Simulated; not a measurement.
LaZn, DFT, PBE, all-electron PAW with datasets made for the crystal, scalar-relativistic, run on 1 thread of Intel(R) Xeon(R) Platinum 8259CL CPU @ 2.50GHz (Skylake/Cascade Lake) on a shared host.

The cell is COD entry 9008827, as deposited and not checked against the literature; nothing was relaxed. The listed cell was then made from it by scaling, straining or moving an atom.

Command: `dft run input.yaml --threads 1 --pin off --max-ram 2048MiB --backend cpu --events-out ev --progress --plain --runs-dir out`

```yaml
crystal:
  lattice:
    - [3.6993181115, 0.0, 0.0]
    - [0.0, 3.6993181115, 0.0]
    - [0.0, 0.0, 3.6993181115]
  atoms:
    - { symbol: La, position: [0.5, 0.5, 0.5] }
    - { symbol: Zn, position: [0.0, 0.0, 0.0] }
kpoints:
  mp_grid: { grid: [9, 9, 9] }
scf:
  occupations: { method: fermi_dirac, width: 0.05 }
hamiltonian:
  xc: pbe
  pseudopotentials: { kind: all_electron, datasets: crystal }
output:
  forces: true
  stress: true
  eigenvalues: true
  efg: { contact_densities: true }
```

**Question.** How large is the problem that the program sets up?

**Answer.** 35 irreducible k-points, 461 plane waves at Γ, 24 bands.

**Question.** Estimate the wall time and the peak memory.

**Answer.** 13 s of wall time for 11 SCF iterations, with a peak of 0.53 GiB. Times on shared machines scatter by tens of per cent.

**Question.** And the same cell and mesh by LAPW (all electrons), asked for forces, stress, eigenvalues, on the same hardware?

**Answer.** 10 s, peak memory 0.34 GiB.

**Question.** And the same cell and mesh by frozen-core PAW, asked for forces, stress, eigenvalues, efg, write_density, write_potential, elf, on the same hardware?

**Answer.** 6.1 s, peak memory 0.48 GiB.
